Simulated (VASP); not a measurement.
# AlAs (F-43m) in VASP: further runs, part 3 of 3

VASP 6.6.1.

### 5 Band structure, r2SCAN-EpsX

POSCAR

```
AlAs
1.0
    0.0000000000      2.8304000000      2.8304000000
    2.8304000000      0.0000000000      2.8304000000
    2.8304000000      2.8304000000      0.0000000000
As Al
1 1
Direct
    0.7500000000      0.7500000000      0.7500000000
    0.0000000000      0.0000000000      0.0000000000
```

INCAR.step1

```
PREC     = Accurate       # precision mode
ENCUT    = 520            # plane-wave cutoff, eV
EDIFF    = 1E-8           # SCF threshold, eV
ISMEAR   = 0              # smearing method
SIGMA    = 0.02           # smearing width, eV
LREAL    = False          # projectors in reciprocal space
LASPH    = True           # aspherical terms in the spheres
NELM     = 80             # most SCF steps
ALGO     = Normal         # electronic algorithm
ISIF     = 2              # what is computed and relaxed
LWAVE    = False          # write WAVECAR
LCHARG   = False          # write CHGCAR
GGA      = PE             # functional
LEPSILON = True           # dielectric tensor by DFPT
KPAR     = 4
```

KPOINTS.step1

```
Automatic mesh
0
G
  8 8 8
  0 0 0
```

INCAR.step2

```
PREC     = Accurate       # precision mode
ENCUT    = 520            # plane-wave cutoff, eV
EDIFF    = 1E-5           # SCF threshold, eV
ISMEAR   = 0              # smearing method
SIGMA    = 0.02           # smearing width, eV
LREAL    = False          # projectors in reciprocal space
LASPH    = True           # aspherical terms in the spheres
NELM     = 80             # most SCF steps
ALGO     = Normal         # electronic algorithm
ISIF     = 2              # what is computed and relaxed
LWAVE    = True           # write WAVECAR
LCHARG   = False          # write CHGCAR
NBANDS   = 11             # bands
GGA      = PE             # functional
KPAR     = 4
```

KPOINTS.step2

```
regular mesh
0
Gamma
  6 6 6
```

INCAR.step3

```
PREC     = Accurate       # precision mode
ENCUT    = 520            # plane-wave cutoff, eV
EDIFF    = 1E-6           # SCF threshold, eV
ISMEAR   = 0              # smearing method
SIGMA    = 0.02           # smearing width, eV
LREAL    = False          # projectors in reciprocal space
LASPH    = True           # aspherical terms in the spheres
NELM     = 80             # most SCF steps
ALGO     = Normal         # electronic algorithm
ISIF     = 2              # what is computed and relaxed
LWAVE    = False          # write WAVECAR
LCHARG   = False          # write CHGCAR
METAGGA  = R2SCAN         # meta-GGA
LHFCALC  = True           # exact exchange
AEXX     = 0.1023         # exact-exchange fraction
LMIXTAU  = True         
PRECFOCK = Fast         
NBANDS   = 11             # bands
ISTART   = 1            
HFRCUT   = -1           
KPAR     = 4
```

KPOINTS.step3

```
regular mesh
0
Gamma
  6 6 6
```

KPOINTS_OPT

```
path GXWKGLUWLK,UX
12
line-mode
reciprocal
 0.0000000000  0.0000000000  0.0000000000  G
 0.5000000000  0.0000000000  0.5000000000  X

 0.5000000000  0.0000000000  0.5000000000  X
 0.5000000000  0.2500000000  0.7500000000  W

 0.5000000000  0.2500000000  0.7500000000  W
 0.3750000000  0.3750000000  0.7500000000  K

 0.3750000000  0.3750000000  0.7500000000  K
 0.0000000000  0.0000000000  0.0000000000  G

 0.0000000000  0.0000000000  0.0000000000  G
 0.5000000000  0.5000000000  0.5000000000  L

 0.5000000000  0.5000000000  0.5000000000  L
 0.6250000000  0.2500000000  0.6250000000  U

 0.6250000000  0.2500000000  0.6250000000  U
 0.5000000000  0.2500000000  0.7500000000  W

 0.5000000000  0.2500000000  0.7500000000  W
 0.5000000000  0.5000000000  0.5000000000  L

 0.5000000000  0.5000000000  0.5000000000  L
 0.3750000000  0.3750000000  0.7500000000  K

 0.6250000000  0.2500000000  0.6250000000  U
 0.5000000000  0.0000000000  0.5000000000  X
```

Command:

```bash
$ cat potpaw_PBE.64/As/POTCAR potpaw_PBE.64/Al/POTCAR > POTCAR
$ cp INCAR.step1 INCAR
$ cp KPOINTS.step1 KPOINTS
$ mpirun -np 4 vasp_std > vasp.out
$ cp INCAR.step2 INCAR
$ cp KPOINTS.step2 KPOINTS
$ mpirun -np 4 vasp_std > vasp.out
$ cp INCAR.step3 INCAR
$ cp KPOINTS.step3 KPOINTS
$ mpirun -np 4 vasp_std > vasp.out
```

It took 7.8 min on 4 MPI ranks of Intel Xeon 6975P-C (Granite Rapids), shared host; peak memory 0.27 GiB.

The run converged. Its results:

| Property | Result |
| --- | --- |
| Free energy | -22.3762 eV |
| Pressure | 0.1 GPa |
| Band gap on the k mesh | 2.26 eV, indirect (least direct gap 3.20 eV) |
| Band gap along the path | 2.26 eV, indirect (least direct gap 3.20 eV) |

Levels at the corners of the path, in eV from the valence-band top:
```csv
point,band 2,band 3,band 4,band 5,band 6,band 7
Γ,0.00,0.00,0.00,3.20,5.27,5.27
X,-5.78,-2.34,-2.34,2.26,3.17,11.87
X,-5.78,-2.34,-2.34,2.26,3.17,11.87
W,-5.40,-3.40,-2.99,5.26,6.78,6.90
W,-5.40,-3.40,-2.99,5.26,6.78,6.90
K,-5.50,-3.64,-1.93,3.12,6.00,9.45
K,-5.50,-3.64,-1.93,3.12,6.00,9.45
Γ,0.00,0.00,0.00,3.20,5.27,5.27
Γ,0.00,0.00,0.00,3.20,5.27,5.27
L,-5.95,-0.89,-0.89,3.14,5.67,5.67
L,-5.95,-0.89,-0.89,3.14,5.67,5.67
U,-5.50,-3.64,-1.93,3.12,6.00,9.45
U,-5.50,-3.64,-1.93,3.12,6.00,9.45
W,-5.40,-3.40,-2.99,5.26,6.78,6.90
W,-5.40,-3.40,-2.99,5.26,6.78,6.90
L,-5.95,-0.89,-0.89,3.14,5.67,5.67
L,-5.95,-0.89,-0.89,3.14,5.67,5.67
K,-5.50,-3.64,-1.93,3.12,6.00,9.45
U,-5.50,-3.64,-1.93,3.12,6.00,9.45
X,-5.78,-2.34,-2.34,2.26,3.17,11.87
```

Caveat: the PAW data sets were made with another functional, which shifts forces and pressure a little.

### 6 G0W0 quasiparticle levels, PBE

POSCAR is that of step 5.

INCAR.step1

```
PREC     = Accurate       # precision mode
ENCUT    = 450            # plane-wave cutoff, eV
EDIFF    = 1E-8           # SCF threshold, eV
ISMEAR   = 0              # smearing method
SIGMA    = 0.01           # smearing width, eV
LREAL    = False          # projectors in reciprocal space
LASPH    = True           # aspherical terms in the spheres
NELM     = 100            # most SCF steps
ALGO     = Normal         # electronic algorithm
LWAVE    = True           # write WAVECAR
LCHARG   = False          # write CHGCAR
GGA      = PE             # functional
```

INCAR.step2

```
PREC     = Accurate       # precision mode
ENCUT    = 450            # plane-wave cutoff, eV
EDIFF    = 1E-8           # SCF threshold, eV
ISMEAR   = 0              # smearing method
SIGMA    = 0.01           # smearing width, eV
LREAL    = False          # projectors in reciprocal space
LASPH    = True           # aspherical terms in the spheres
NELM     = 1              # most SCF steps
ALGO     = Exact          # electronic algorithm
LWAVE    = True           # write WAVECAR
LCHARG   = False          # write CHGCAR
GGA      = PE             # functional
NBANDS   = 185            # bands
LOPTICS  = True           # frequency-dependent dielectric function
ISTART   = 1
```

INCAR.step3

```
PREC     = Accurate       # precision mode
ENCUT    = 450            # plane-wave cutoff, eV
EDIFF    = 1E-8           # SCF threshold, eV
ISMEAR   = 0              # smearing method
SIGMA    = 0.01           # smearing width, eV
LREAL    = False          # projectors in reciprocal space
LASPH    = True           # aspherical terms in the spheres
ALGO     = EVGW0          # electronic algorithm
LWAVE    = False          # write WAVECAR
LCHARG   = False          # write CHGCAR
GGA      = PE             # functional
NELMGW   = 1            
NBANDS   = 185            # bands
ENCUTGW  = 200            # cutoff of the response function
NOMEGA   = 48             # frequency points
PRECFOCK = Fast         
ISTART   = 1            
NBANDSGW = 12
```

KPOINTS

```
Automatic mesh
0
Gamma
  4 4 4
```

Potentials or basis: VASP PAW PBE potentials, release 64 (As_GW, Al_GW).

Command:

```bash
$ cat potpaw_PBE.64/As_GW/POTCAR potpaw_PBE.64/Al_GW/POTCAR > POTCAR
$ cp INCAR.step1 INCAR
$ mpirun -np 1 vasp_std > vasp.out
$ cp INCAR.step2 INCAR
$ mpirun -np 1 vasp_std > vasp.out
$ cp INCAR.step3 INCAR
$ mpirun -np 1 vasp_std > vasp.out
```

OUTCAR:

```text
PREC = Accurate
   ENCUT = 450
   EDIFF = 1E-8
   ISMEAR = 0
   LREAL = False
   LASPH = True
   GGA = PE
   NELMGW = 1
   ENCUTGW = 200
   PRECFOCK = Fast
   ISTART = 1

 Found      8 irreducible k-points:

 Following reciprocal coordinates:
            Coordinates               Weight
[... 87 lines left out ...]
      2       3.4649       2.7973     -12.1519     -11.2821     -13.3000       0.7675       2.0000       0.0688
      3       3.4649       2.7973     -12.1519     -11.2821     -13.3000       0.7675       2.0000       0.0688
      4       3.4649       2.7973     -12.1519     -11.2821     -13.3000       0.7675       2.0000       0.0688
      5       5.5055       5.8630      -9.4720      -9.9365      -5.5075       0.7697       0.0000      -0.0750
      6       7.7235       7.8612      -8.9632      -9.1458      -4.5570       0.7540       0.0000      -0.1008
      7       7.7235       7.8612      -8.9632      -9.1458      -4.5570       0.7540       0.0000      -0.1008
      8       7.7235       7.8612      -8.9632      -9.1458      -4.5570       0.7540       0.0000      -0.1008
      9      12.3166      12.2434      -7.6159      -7.5191      -2.2453       0.7553       0.0000      -0.2939
     10      12.4506      12.5462      -8.9535      -9.0816      -3.6739       0.7459       0.0000      -0.2317
     11      12.4506      12.5462      -8.9535      -9.0816      -3.6739       0.7459       0.0000      -0.2317
     12      14.8750      14.7628      -7.7695      -7.6193      -2.0067       0.7464       0.0000      -0.5276
[... 68 lines left out ...]
      1      -7.0568      -7.6024     -12.2167     -11.4251     -17.7954       0.6893       2.0000       0.9319
      2      -1.0982      -1.7957     -11.0932     -10.1123     -13.8152       0.7111       2.0000       0.1776
      3       0.5811      -0.1587     -10.9393      -9.9363     -12.8544       0.7375       2.0000       0.0985
      4       2.5603       1.8643     -11.8329     -10.9138     -13.1971       0.7573       2.0000       0.0735
      5       6.8400       6.9707      -8.7129      -8.8838      -4.4973       0.7647       0.0000      -0.0926
      6       9.2106       9.2867      -9.0607      -9.1620      -4.3417       0.7501       0.0000      -0.1374
      7       9.3448       9.4834      -9.0063      -9.1929      -4.0675       0.7425       0.0000      -0.1538
      8       9.7745       9.9278      -9.4851      -9.6898      -4.6926       0.7489       0.0000      -0.1442
      9      11.0920      11.1050      -8.6220      -8.6394      -3.6346       0.7529       0.0000      -0.1928
     10      13.7308      13.7774      -8.9624      -9.0263      -2.9565       0.7287       0.0000      -0.4371
     11      15.9261      15.9380      -8.4315      -8.4475      -2.4928       0.7457       0.0000      -0.5584
     12      17.1459      17.0252      -8.0911      -7.9311      -2.2233       0.7540       0.0000      -0.6159

 [... further k-points ...]
```

OUTCAR.step1:

```text
PREC = Accurate
   ENCUT = 450
   EDIFF = 1E-8
   ISMEAR = 0
   LREAL = False
[... 177 lines left out ...]
      4.24560      4.24560      4.24560        -0.000000     -0.000000     -0.000000
      0.00000      0.00000      0.00000         0.000000      0.000000      0.000000
 -----------------------------------------------------------------------------------
    total drift:                                0.000000      0.000000      0.000000

  FREE ENERGIE OF THE ION-ELECTRON SYSTEM (eV)
  ---------------------------------------------------
  free  energy   TOTEN  =        -9.2672745067 eV

  energy  without entropy=       -9.2672745067  energy(sigma->0) =       -9.26727451
```

OUTCAR.step2:

```text
PREC = Accurate
   ENCUT = 450
   EDIFF = 1E-8
   ISMEAR = 0
   LREAL = False
[... 560 lines left out ...]
     0.00000    16.02886    16.02886    16.02886    -0.00000     0.00000    -0.00000
     1.83628    26.53086    26.53086    26.53086    -0.00000     0.00000    -0.00000
     3.67256    18.07260    18.07260    18.07260    -0.00000    -0.00000    -0.00000
     5.50884   -17.81544   -17.81544   -17.81544     0.00000    -0.00000     0.00000
     7.34512    -2.25758    -2.25758    -2.25758     0.00000     0.00000     0.00000
     9.18140    -4.43176    -4.43176    -4.43176     0.00000     0.00000     0.00000
[... 92 lines left out ...]
   179.95537     0.99075     0.99075     0.99075     0.00000    -0.00000     0.00000
   181.79165     0.99094     0.99094     0.99094     0.00000    -0.00000     0.00000
```

Wall time 74 s (1 thread of Intel Xeon 6975P-C (Granite Rapids), shared host); peak memory 0.48 GiB.

The run converged, but some of its settings lie outside the range that counts as converged, so its numbers aren't taken as properties of the crystal.

What came out:

- Band gap on the k mesh, mean-field level: 1.41 eV, indirect (least direct gap 2.04 eV)
- Quasiparticle gap: 2.04 eV
- Least direct quasiparticle gap: 3.07 eV

Caveat: the k mesh is coarse (spacing up to 0.48 Å⁻¹), so the values aren't converged; bands, screening cutoff and mesh are small and nothing is extrapolated, so the quasiparticle values aren't converged.

### 7 For comparison

An earlier run on the cell as given: functional PBE; potentials or basis VASP PAW PBE potentials, release 64 (As, Al); cutoff 520 eV; k mesh 8 × 8 × 8; occupations fermi-dirac, width 0.05 eV; no spin polarisation.

* Pressure: 2.8 GPa
* Band gap on the k mesh: 1.43 eV, indirect (least direct gap 2.06 eV)

### 8 Overview

| task | level | k mesh | smearing | ladder | grid for exact exchange (PRECFOCK) | screening parameter | exchange at q = 0 | share of exact exchange | gap on the mesh (eV) | pressure (GPa) |
| --- | --- | --- | --- | --- | --- | --- | --- | --- | --- | --- |
| band structure | HSE06 | 6 × 6 × 6 | gaussian 0.02 eV | gaps | Fast | 0.2 1/A | - | - | 2.10 | 0.7 |
| band structure | HSE03 | 6 × 6 × 6 | gaussian 0.02 eV | gaps | Fast | - | - | - | 1.93 | 0.9 |
| band structure | PBE0 | 6 × 6 × 6 | gaussian 0.02 eV | gaps | Fast | - | truncated | - | 2.75 | 0.6 |
| band structure | r2SCAN-EpsX | 6 × 6 × 6 | gaussian 0.02 eV | gaps | Fast | - | truncated | 0.1023 | 2.26 | 0.1 |
| single point | PBE | 8 × 8 × 8 | fermi-dirac 0.05 eV | - | - | - | - | - | 1.43 | 2.8 |

Alike in all rows: potentials or basis VASP PAW PBE potentials, release 64 (As, Al); no spin polarisation; cell as given; cutoff (eV) 520.

On the cell as given the gap runs from 1.43 eV (PBE) to 2.75 eV (PBE0); the meshes differ, which moves gaps too. The pressure there spans 0.1 GPa (r2SCAN-EpsX) to 2.8 GPa (PBE); a positive pressure means that this level wants a larger cell, a negative one a smaller.

Caveats: the PAW data sets were made with another functional, which shifts forces and pressure a little (some runs).

Absolute energies hang on the potentials; compare differences alone.
